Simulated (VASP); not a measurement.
NiI2 under changes of volume

One of the cells (29.191 Å³/atom); the others are scaled copies at fixed shape and fractional positions:

```xyz
3
Lattice="1.9589 1.1310 6.5880 -1.9589 1.1310 6.5880 0.0000 -2.2619 6.5880" Properties=species:S:1:pos:R:3 pbc="T T T"
I     0.0000    0.0000   14.8230
I     0.0000    0.0000    4.9410
Ni    0.0000    0.0000    0.0000
```

- Program: VASP 6.6.1
- Functional: PBEsol
- Potentials or basis: VASP PAW PBE potentials, release 64 (I, Ni)
- Cutoff: 520 eV
- k mesh: 8 × 8 × 8
- Occupations: fermi-dirac, width 0.05 eV
- Spin: collinear spin, ferromagnetic start
- Starting moments: [0.0, 0.0, 1.0] μB

| volume (Å³/atom) | energy over the lowest point (meV/atom) | pressure (GPa) | moment (μB per cell) | largest force (eV/Å) |
| --- | --- | --- | --- | --- |
| 26.901 | 0.00 | -1.3 | 1.78 | 0.780 |
| 27.473 | 5.72 | -2.1 | 1.83 | 0.866 |
| 28.046 | 14.15 | -2.8 | 1.87 | 0.944 |
| 29.191 | 38.15 | -4.0 | 1.92 | 1.079 |
| 29.763 | ? | ? | ? | ? |
| 30.335 | 70.04 | -5.0 | 1.96 | 1.190 |

Problem. What does the run at 29.763 Å³/atom give?

Solution. Energy over the lowest point 53.22 meV/atom; pressure -4.5 GPa; moment 1.94 μB per cell; largest force 1.137 eV/Å.

Worked out: A Birch-Murnaghan fit of order 3 (a polynomial in V^(-2/3)) to the other rows has its minimum at 26.15 Å³/atom, just outside them, with B0 = V·E''(V) = 45 GPa and B' = 3.9 at fixed shape and positions, which overstates the stiffness. It gives 53.21 meV/atom at 29.763 Å³/atom, against the run's 53.22, and -dE/dV = -4.5 GPa, against -4.5. A parabola through the other rows of the moment, of slope 0.0291 μB per Å³/atom there, gives 1.94 μB, against the run's 1.94.

Energies are extrapolated to zero smearing.

Caveats: the PAW data sets were made with another functional, which shifts forces and pressure a little.

Time and hardware: 6 timed runs behind this (PBEsol equation of state; inputs of 3 atoms) needed 8.9 to 14 min of wall time each (median 12 min), on one MPI rank of Intel Xeon Platinum 8488C (Sapphire Rapids). Launch command: `mpirun -np 1 vasp_std > vasp.out`. The hosts were shared with other jobs.
